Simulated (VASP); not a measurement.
# MgTe (Fm-3m) in VASP: a series of runs

Runs on MgTe. Level: PBE. Tasks: single point.

Everything below comes from runs of VASP 6.6.1. Logs are shortened: lines on timing, memory, paths and dates and some standing lists are left out, and cuts for length are marked.

**1. The structure**

Symmetry: Fm-3m, No. 225, cubic system. The conventional cell has a = 5.945 Å, b = 5.945 Å, c = 5.945 Å, α = 90.00°, β = 90.00°, γ = 90.00°. Around Mg (site symmetry m-3m) lie 6 Te at 2.97 Å. Te (site symmetry m-3m) has 6 Mg at 2.97 Å as nearest neighbours.

The cell comes from a database or a generator and needn't be the stable form of this composition.

**2. Single point, PBE**

Input file INCAR:

```
SYSTEM = MgTe
PREC = Accurate ; ENCUT = 520
EDIFF = 1E-7 ; ISMEAR = 0
SIGMA = 0.05 ; LREAL = .False.
LASPH = .True. ; NELM = 60
ALGO = Normal ; ISIF = 2
LWAVE = .False. ; LCHARG = .False.
GGA = PE ; NBANDS = 11
```

Input file KPOINTS:

```
Automatic mesh
0
Gamma
  10 10 10
  0 0 0
```

Input file POSCAR:

```
MgTe
1.0
    0.0000000000      2.9723952200      2.9723952200
    2.9723952200      0.0000000000      2.9723952200
    2.9723952200      2.9723952200      0.0000000000
Mg Te
1 1
Direct
    0.0000000000      0.0000000000      0.0000000000
    0.5000000000      0.5000000000      0.5000000000
```

Potentials or basis: VASP PAW PBE potentials, release 64 (Mg, Te).

The run is started by

```bash
> cat potpaw_PBE.64/Mg/POTCAR potpaw_PBE.64/Te/POTCAR > POTCAR
> mpirun -np 1 vasp_std > vasp.out
```

OUTCAR:

```text
SYSTEM = MgTe
   PREC = Accurate
   ENCUT = 520
   EDIFF = 1E-7
   ISMEAR = 0
   LREAL = .False.
   LASPH = .True.
   NELM = 60
   ISIF = 2
   GGA = PE

 ion  position               nearest neighbor table
   1  0.000  0.000  0.000-   2 2.97   2 2.97   2 2.97   2 2.97   2 2.97   2 2.97
   2  0.500  0.500  0.500-   1 2.97   1 2.97   1 2.97   1 2.97   1 2.97   1 2.97

  LATTYP: Found a face centered cubic cell.
 ALAT       =     5.9447904400

  Lattice vectors:

 A1 = (   0.0000000000,   2.9723952200,   2.9723952200)
 A2 = (   2.9723952200,   0.0000000000,   2.9723952200)
 A3 = (   2.9723952200,   2.9723952200,   0.0000000000)

Analysis of symmetry for initial positions (statically):
=====================================================================
 Subroutine PRICEL returns:
 Original cell was already a primitive cell.

 Routine SETGRP: Setting up the symmetry group for a
 face centered cubic supercell.

 Subroutine GETGRP returns: Found 48 space group operations
 (whereof 48 operations were pure point group operations)
 out of a pool of 48 trial point group operations.

The static configuration has the point symmetry O_h .

Analysis of symmetry for dynamics (positions and initial velocities):
=====================================================================
 Subroutine PRICEL returns:
 Original cell was already a primitive cell.

 Routine SETGRP: Setting up the symmetry group for a
 face centered cubic supercell.

 Subroutine GETGRP returns: Found 48 space group operations
 (whereof 48 operations were pure point group operations)
 out of a pool of 48 trial point group operations.

The dynamic configuration has the point symmetry O_h .

 Subroutine INISYM returns: Found 48 space group operations
 (whereof 48 operations are pure point group operations),
 and found     1 'primitive' translations

----------------------------------------------------------------------------------------

                                     Primitive cell

  volume of cell :      52.5230

  direct lattice vectors                    reciprocal lattice vectors
     0.000000000  2.972395220  2.972395220    -0.168214508  0.168214508  0.168214508
     2.972395220  0.000000000  2.972395220     0.168214508 -0.168214508  0.168214508
     2.972395220  2.972395220  0.000000000     0.168214508  0.168214508 -0.168214508

  length of vectors
     4.203601633  4.203601633  4.203601633     0.291356075  0.291356075  0.291356075

  position of ions in fractional coordinates (direct lattice)
     0.000000000  0.000000000  0.000000000
     0.500000000  0.500000000  0.500000000

  ion indices of the primitive-cell ions
   primitive index   ion index
                 1           1
                 2           2

----------------------------------------------------------------------------------------

 KPOINTS: Automatic mesh

Automatic generation of k-mesh.
 Grid dimensions read from file:
 generate k-points for:   10   10   10

 Generating k-lattice:

  Cartesian coordinates                     Fractional coordinates (reciprocal lattice)
    -0.016821451  0.016821451  0.016821451     0.100000000  0.000000000  0.000000000
     0.016821451 -0.016821451  0.016821451     0.000000000  0.100000000  0.000000000
     0.016821451  0.016821451 -0.016821451     0.000000000  0.000000000  0.100000000

  Length of vectors
     0.029135607  0.029135607  0.029135607

  Shift w.r.t. Gamma in fractional coordinates (k-lattice)
     0.000000000  0.000000000  0.000000000

 Subroutine IBZKPT returns following result:
 ===========================================

 Found     47 irreducible k-points:

 Following reciprocal coordinates:
            Coordinates               Weight
  0.000000  0.000000  0.000000      1.000000
  0.100000  0.000000  0.000000      8.000000
  0.200000  0.000000  0.000000      8.000000
  0.300000  0.000000  0.000000      8.000000
  0.400000  0.000000  0.000000      8.000000
  0.500000  0.000000  0.000000      4.000000
[... 16 lines left out ...]
  0.300000  0.300000  0.000000      6.000000
  0.400000  0.300000  0.000000     24.000000
 [... further k-points ...]
   k-points           NKPTS =     47   k-points in BZ     NKDIM =     47   number of bands    NBANDS=     11
   number of dos      NEDOS =    301   number of ions     NIONS =      2
   total plane-waves  NPLWV =  32768
   dimension x,y,z NGX =    32 NGY =   32 NGZ =   32
   dimension x,y,z NGXF=    64 NGYF=   64 NGZF=   64
   ions per type =               1   1
   NGX,Y,Z   is equivalent  to a cutoff of  12.66, 12.66, 12.66 a.u.
   NGXF,Y,Z  is equivalent  to a cutoff of  25.31, 25.31, 25.31 a.u.
 SYSTEM =  MgTe
   PREC   = accura    normal or accurate (medium, high low for compatibility)
   ISTART =      0    job   : 0-new  1-cont  2-samecut
   ICHARG =      2    charge: 1-file 2-atom 10-const
   ISPIN  =      1    spin polarized calculation?
   LNONCOLLINEAR =      F non collinear calculations
   LSORBIT =      F    spin-orbit coupling
   LASPH  =      T    aspherical Exc in radial PAW
   ENCUT  =  520.0 eV  38.22 Ry    6.18 a.u.   7.82  7.82  7.82*2*pi/ulx,y,z
   NELM   =     60;   NELMIN=  2; NELMDL= -5     # of ELM steps
   EDIFF  = 0.1E-06   stopping-criterion for ELM
   LREAL  =      F    real-space projection
   EDIFFG = 0.1E-05   stopping-criterion for IOM
   NSW    =      0    number of steps for IOM
   IBRION =     -1    ionic relax: 0-MD 1-quasi-New 2-CG
   NFREE  =      0    steps in history (QN), initial steepest desc. (CG)
   ISIF   =      2    stress and relaxation
   ISYM   =      2    0-nonsym 1-usesym 2-fastsym
   POTIM  = 0.5000    time-step for ionic-motion
   TEBEG  =    0.0;   TEEND  =   0.0 temperature during run
   PSTRESS=    0.0 pullay stress
   NELECT =       8.0000    total number of electrons
   NUPDOWN=      -1.0000    fix difference up-down
   EMIN   =  10.00;   EMAX   =-10.00  energy-range for DOS
   EFERMI =   0.00;   METHOD = LEGACY
   ISMEAR =     0;   SIGMA  =   0.05  broadening in eV -4-tet -1-fermi 0-gaus
   EFERMI_NEDOS =   21; number of points for ismear=-14 and -15
   IALGO  =     38    algorithm
   IMIX   =      4    mixing-type and parameters
     AMIX     =   0.40;   BMIX     =  1.00
     AMIX_MAG =   1.60;   BMIX_MAG =  1.00
  volume/ion in A,a.u.               =      26.26       177.22
  Fermi-wavevector in a.u.,A,eV,Ry     =   0.874289  1.652166 10.400035  0.764381
  Thomas-Fermi vector in A             =   1.993799
   LORBIT       =      0    0 simple, 1 ext, 2 COOP (PROOUT), +10 PAW based schemes
   GGA     = PE    functional components
   LHFCALC =     F    Hartree Fock is set to
   AEXX    =    0.0000 exact exchange contribution
   IVDW    =     0    specifies the selected vdW correction
   LEPSILON=     F    determine dielectric tensor
   LRPA    =     F    only Hartree local field effects (RPA)
 non-spin polarized calculation
 Gauss-broadening in eV      SIGMA  =   0.05
  energy-cutoff  :      520.00
  volume of cell :       52.52
 maximum number of plane-waves:      1428
   NGX = 15   NGY = 15   NGZ = 15

 number of electron       7.9999999 magnetization

 Free energy of the ion-electron system (eV)
  ---------------------------------------------------
  ext. energy  EPLUGINS =         0.00000000
  ---------------------------------------------------
  free energy    TOTEN  =        -6.27385577 eV

  energy without entropy =       -6.27385577  energy(sigma->0) =       -6.27385577

 E-fermi :   4.7873     XC(G=0):  -9.0878

 val. band max:        4.5674058506   @ k =   0.0000   0.0000   0.0000
 cond. band min:       5.0029612464   @ k =   0.5000   0.5000   0.0000
 fundamental gap:      0.4355553958
 Fermi energy:         4.7873200212

 k-point     1 :       0.0000    0.0000    0.0000
  band No.  band energies     occupation
      1      -6.8559      2.00000
      2       4.5674      2.00000
      3       4.5674      2.00000
      4       4.5674      2.00000
      5       6.7563      0.00000
      6      10.5680      0.00000
      7      10.5680      0.00000
      8      10.5680      0.00000
      9      12.7871      0.00000
     10      12.7871      0.00000
     11      12.9115      0.00000

 k-point     2 :       0.1000    0.0000    0.0000
  band No.  band energies     occupation
      1      -6.7726      2.00000
      2       3.6971      2.00000
      3       4.5075      2.00000
      4       4.5075      2.00000
      5       7.4325      0.00000
      6      10.4039      0.00000
      7      10.7162      0.00000
      8      10.7162      0.00000
      9      11.6763      0.00000
     10      11.6763      0.00000
     11      12.6445      0.00000

 k-point     3 :       0.2000    0.0000    0.0000
  band No.  band energies     occupation
      1      -6.5363      2.00000
      2       2.2875      2.00000
      3       4.3641      2.00000
      4       4.3641      2.00000
      5       7.9948      0.00000
      6      10.3076      0.00000
      7      10.3076      0.00000
      8      10.7238      0.00000
      9      11.7890      0.00000
     10      11.7890      0.00000
     11      12.1177      0.00000

 k-point     4 :       0.3000    0.0000    0.0000
  band No.  band energies     occupation
      1      -6.1970      2.00000
      2       0.9981      2.00000
      3       4.2085      2.00000
      4       4.2085      2.00000
      5       7.9473      0.00000
      6       9.6099      0.00000
      7       9.6099      0.00000
      8      11.0784      0.00000
      9      12.4531      0.00000
     10      12.8615      0.00000
     11      12.8615      0.00000

 k-point     5 :       0.4000    0.0000    0.0000
  band No.  band energies     occupation
      1      -5.8652      2.00000
      2       0.0672      2.00000
      3       4.0966      2.00000
      4       4.0966      2.00000
      5       7.8051      0.00000
      6       9.1607      0.00000
      7       9.1607      0.00000
      8      10.7773      0.00000
      9      13.9044      0.00000
     10      14.2924      0.00000
     11      14.2924      0.00000
[... 211 lines left out ...]
 k-point    21 :      -0.3000    0.2000    0.0000
  band No.  band energies     occupation
      1      -5.7771      2.00000
      2       0.5839      2.00000
      3       2.4001      2.00000
      4       3.9974      2.00000
      5       7.9843      0.00000
      6       9.7263      0.00000
      7       9.8311      0.00000
      8      11.6585      0.00000
      9      12.7353      0.00000
     10      13.9554      0.00000
     11      15.1274      0.00000

 k-point    22 :      -0.2000    0.2000    0.0000
  band No.  band energies     occupation
      1      -6.0855      2.00000
      2       1.2301      2.00000
      3       2.8106      2.00000
      4       4.3032      2.00000
      5       8.7181      0.00000
      6       9.6356      0.00000
      7       9.6643      0.00000
      8      10.5513      0.00000
      9      11.8173      0.00000
     10      14.1058      0.00000
     11      15.0019      0.00000

 k-point    23 :       0.3000    0.3000    0.0000
  band No.  band energies     occupation
      1      -5.9888      2.00000
      2       1.4926      2.00000
      3       3.2356      2.00000
      4       3.2356      2.00000
      5       6.4425      0.00000
      6       8.2739      0.00000
      7      12.1223      0.00000
      8      13.0730      0.00000
      9      13.0730      0.00000
     10      13.9520      0.00000
     11      15.7986      0.00000

 k-point    24 :       0.4000    0.3000    0.0000
  band No.  band energies     occupation
      1      -5.7356      2.00000
      2       0.9990      2.00000
      3       2.7907      2.00000
      4       3.0840      2.00000
      5       6.1307      0.00000
      6       8.3622      0.00000
      7      12.3688      0.00000
      8      12.5650      0.00000
      9      14.0833      0.00000
     10      15.3927      0.00000
     11      16.4370      0.00000

 [... further k-points ...]

------------------------ aborting loop because EDIFF is reached ----------------------------------------

  FORCE on cell =-STRESS in cart. coord.  units (eV):
  Direction    XX          YY          ZZ          XY          YZ          ZX
  --------------------------------------------------------------------------------------
  -------------------------------------------------------------------------------------
  Total        0.2188494      0.2188494      0.2188494      0.0000000     -0.0000000      0.0000000
  in kB        6.6758449      6.6758449      6.6758449      0.0000000     -0.0000000      0.0000000
  external PRESSURE =       6.6758449 kB  Pullay stress =       0.0000000 kB

 VOLUME and BASIS-vectors are now :
 -----------------------------------------------------------------------------
  energy-cutoff  :      520.00
  volume of cell :       52.52
      direct lattice vectors                 reciprocal lattice vectors
     0.000000000  2.972395220  2.972395220    -0.168214508  0.168214508  0.168214508
     2.972395220  0.000000000  2.972395220     0.168214508 -0.168214508  0.168214508
     2.972395220  2.972395220  0.000000000     0.168214508  0.168214508 -0.168214508

 POSITION                                       TOTAL-FORCE (eV/Angst)
 -----------------------------------------------------------------------------------
      0.00000      0.00000      0.00000        -0.000000      0.000000      0.000000
      2.97240      2.97240      2.97240         0.000000     -0.000000     -0.000000
 -----------------------------------------------------------------------------------
    total drift:                               -0.000000     -0.000000      0.000000

  FREE ENERGIE OF THE ION-ELECTRON SYSTEM (eV)
  ---------------------------------------------------
  free  energy   TOTEN  =        -6.2738557746 eV

  energy  without entropy=       -6.2738557746  energy(sigma->0) =       -6.27385577
```

It took 12 s on 1 thread of Intel Xeon Platinum 8488C (Sapphire Rapids), shared host; peak memory 0.19 GiB.

Results:

```
Free energy            : -6.2739 eV
Pressure               : 0.7 GPa
Band gap on the k mesh : 0.44 eV, indirect (least direct gap 2.19 eV)
```

Caveat: spin-orbit coupling is left out, which moves the levels of the heavy elements. PBE gaps usually lie below the measured ones, often by a third to a half.

**3. Single point, PBE**

Input file INCAR:

```
ALGO = Fast ; EDIFF = 1E-7
ENCUT = 520 ; GGA = PE
ISIF = 2 ; ISMEAR = 0
LASPH = True ; LCHARG = True
LELF = True ; LREAL = False
LVHAR = True ; LWAVE = False
NBANDS = 11 ; NELM = 100
PREC = Accurate ; SIGMA = 0.05
```

Input file KPOINTS:

```
k-points
0
Gamma
  12 12 12
```

POSCAR is that of step 2.

Potentials or basis: VASP PAW PBE potentials, release 64 (Mg, Te).

The run is started by

```bash
> cat potpaw_PBE.64/Mg/POTCAR potpaw_PBE.64/Te/POTCAR > POTCAR
> mpirun -np 1 vasp_std > vasp.out
```

It took 23 s on 1 thread of Intel Xeon Platinum 8488C (Sapphire Rapids), shared host; peak memory 0.2 GiB.

Results (log left out):

| Quantity | Value |
| --- | --- |
| Free energy | -6.2740 eV |
| Pressure | 0.7 GPa |
| Band gap on the k mesh | 0.43 eV, indirect (least direct gap 2.19 eV) |

Levels at points of the mesh, in eV from the valence-band top:
```tsv
k point	band 1	band 2	band 3	band 4	band 5	band 6	band 7	band 8
(0.00, 0.00, 0.00)	-11.43	0.00	0.00	0.00	2.18	6.00	6.00	6.00
(0.50, 0.00, 0.00)	-10.29	-4.86	-0.52	-0.52	3.18	4.44	4.44	6.07
(0.50, 0.50, 0.00)	-9.95	-4.10	-1.82	-1.82	0.43	3.09	10.05	10.05
```

Caveat: spin-orbit coupling is left out, which moves the levels of the heavy elements. A k mesh can miss the band edges.
